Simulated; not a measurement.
**AlGaAs₂ (R3m), an elastic constant from a strain scan**

Computed with an electronic-structure code, DFT PBE, scalar-relativistic, plane waves, PAW. Settings: plane waves to 420 eV, k-mesh 12×12×12 (Γ-centred), Gaussian smearing 0.05 eV. No spin polarisation. Energies are free energies at this smearing, counted from the undisturbed cell; pressure is positive in compression.

Zero of the scan (relaxed at this level; it needn't be the usual structure):

```yaml
crystal:
  lattice:
    - [2.02859, 1.17121, 6.62391]
    - [-2.02859, 1.17121, 6.62391]
    - [0.00000, -2.34241, 6.62391]
  atoms:
    - { symbol: Al, position: [0.99973, 0.99973, 0.99973] }
    - { symbol: Ga, position: [0.50017, 0.50017, 0.50017] }
    - { symbol: As, position: [0.12464, 0.12464, 0.12464] }
    - { symbol: As, position: [0.62546, 0.62546, 0.62546] }
```

The cell is strained by ε times the Voigt pattern (1, 1, 0, 0, 0, 0) (xx, yy, zz, yz, xz, xy; engineering shear) with fractional coordinates fixed. The cell holds 4 atoms in V0 = 94.43 Å³. The stress column is τ = (1/V0) dE/dε, got from the stress tensor σ (compression positive) at each point as −det(1 + εP) σ : P(1 + εP)⁻¹, with P the pattern as a tensor.

```csv
ε,ΔE (meV/atom),τ (GPa)
-0.0400,46.819,-16.915
-0.0200,10.984,-7.684
0.0000,0.000,-0.011
0.0100,2.468,3.308
0.0300,20.929,9.029
0.0400,?,?
```

Question: Which combination of elastic constants does this scan measure, and how large is it?

Answer: For small ε, τ = τ0 + Kε with K = pᵀCp, which for this pattern is C11 + C22 + 2 C12 in the Cartesian frame shown. The parabola through τ at ε = -0.0200, 0 and 0.0100 has slope K = 349 GPa at zero. The energies per cell, E = NΔE, of the same two points give K = 2[E(ε₊)/ε₊ − E(ε₋)/ε₋]/[(ε₊ − ε₋)V0] = 360 GPa, in agreement. These are clamped-ion values.

Question: Predict the withheld row at ε = 0.0400 from the harmonic law, and compare.

Answer: ΔE = V0(τ0 ε + Kε²/2)/N = 41.090 meV/atom and τ = 13.95 GPa. The calculation gives 36.063 meV/atom and 11.47 GPa: the energy lies 12 % below the harmonic value, as bonds soften when stretched.

Forces appear on the atoms along this scan, and letting them relax would lower the energy and soften the response.

Timing: 6 of the runs behind this (PBE single point; inputs of 4 atoms) needed 79 s to 2.3 min of wall time each (median 97 s), on one thread of Arm Neoverse N1. Launch command: `dft run input.yaml --threads 1 --pin off --max-ram 2560MiB --backend cpu --events-out ev --progress --plain --runs-dir out`. The hosts were shared, and the program was a development build.
